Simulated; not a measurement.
**Orbital-resolved density of states of SrSi$_{2}$**

```yaml
crystal:
  lattice:
    - [-2.21900, 2.21900, 6.91500]
    - [2.21900, -2.21900, 6.91500]
    - [2.21900, 2.21900, -6.91500]
  atoms:
    - { symbol: Sr, position: [0.00000, 0.00000, 0.00000] }
    - { symbol: Sr, position: [0.75000, 0.25000, 0.50000] }
    - { symbol: Si, position: [0.41400, 0.41400, 0.00000] }
    - { symbol: Si, position: [0.16400, 0.66400, 0.50000] }
    - { symbol: Si, position: [0.33600, 0.83600, 0.50000] }
    - { symbol: Si, position: [0.58600, 0.58600, 0.00000] }
```

Atoms are numbered in the order listed.

The cell is COD entry 1527358, as deposited and not checked against the literature; nothing was relaxed.

The calculation used DFT, PBE, all-electron LAPW, scalar-relativistic.

Numerical set-up: a Γ-centred 7×7×10 k mesh, Fermi–Dirac smearing of 0.05 eV, basis error target 0.5 meV/atom, no spin polarisation; this mesh doesn't keep the crystal's whole symmetry, which leaves small spurious terms.

States per eV for one atom of each kind, in 0.4 eV bins named by their centres, from the Fermi level, projected on a minimal set of Löwdin-orthogonalised atomic shells; orbitals are real harmonics on the Cartesian axes, equal curves share a column, and empty bins are left out, as is all above 3.7 eV, near the top of the computed bands.

Si3 3p:

```
# E all pz px py
-10.3 0.02 0.01 0.01 0.00
-9.9 0.08 0.04 0.04 0.00
-9.5 0.08 0.04 0.04 0.00
-9.1 0.10 0.05 0.05 0.00
-8.7 0.17 0.09 0.08 0.00
-8.3 0.05 0.03 0.02 0.00
-7.9 0.05 0.03 0.03 0.00
-7.5 0.20 0.10 0.10 0.00
-7.1 0.13 0.06 0.07 0.00
-6.7 0.09 0.04 0.05 0.00
-6.3 0.10 0.04 0.06 0.00
-5.9 0.12 0.04 0.07 0.00
-5.5 0.21 0.09 0.11 0.01
-5.1 0.22 0.11 0.10 0.01
-4.7 0.08 0.03 0.05 0.00
-4.3 0.08 0.02 0.05 0.00
-3.9 0.80 0.32 0.37 0.10
-3.5 1.02 0.35 0.49 0.18
-3.1 0.34 0.14 0.09 0.11
-2.7 0.55 0.17 0.05 0.33
-2.3 0.49 0.17 0.04 0.27
-1.9 0.72 0.06 0.04 0.62
-1.5 0.70 0.04 0.04 0.61
-1.1 0.66 0.10 0.07 0.49
-0.7 0.52 0.10 0.05 0.36
-0.3 0.32 0.07 0.05 0.20
0.1 0.27 0.05 0.06 0.16
0.5 0.24 0.04 0.07 0.12
0.9 0.35 0.12 0.11 0.11
1.3 0.29 0.14 0.09 0.06
1.7 0.38 0.16 0.12 0.10
2.1 0.29 0.11 0.11 0.07
2.5 0.33 0.11 0.16 0.07
2.9 0.26 0.09 0.12 0.04
3.3 0.28 0.09 0.14 0.05
```

Sr1 5s:

```
# E all
-10.7 0.06
-10.3 0.10
-9.9 0.08
-9.5 0.03
-9.1 0.02
-8.7 0.02
-7.5 0.01
-7.1 0.01
-5.5 0.02
-5.1 0.02
-3.9 0.06
-3.5 0.06
-3.1 0.03
-2.7 0.09
-2.3 0.05
-1.9 0.04
-1.5 0.02
-1.1 0.02
-0.7 0.02
-0.3 0.02
0.1 0.01
0.5 0.01
0.9 0.03
1.3 0.04
1.7 0.13
2.1 0.14
2.5 0.19
2.9 0.18
3.3 0.34
```

Si3 3s:

```
# E all
-10.7 0.07
-10.3 0.20
-9.9 0.47
-9.5 0.29
-9.1 0.25
-8.7 0.37
-8.3 0.11
-7.9 0.08
-7.5 0.29
-7.1 0.17
-6.7 0.10
-6.3 0.10
-5.9 0.09
-5.5 0.12
-5.1 0.11
-4.7 0.04
-4.3 0.02
-3.9 0.04
-3.5 0.03
-3.1 0.02
-2.7 0.04
-2.3 0.02
-1.9 0.01
-1.5 0.04
-1.1 0.12
-0.7 0.11
-0.3 0.07
0.1 0.07
0.5 0.07
0.9 0.14
1.3 0.13
1.7 0.14
2.1 0.09
2.5 0.09
2.9 0.07
3.3 0.07
```

Cost: the run behind this (6 atoms in its input) took 89 s of wall time on 2 threads (processor not recorded). The program was a development build.
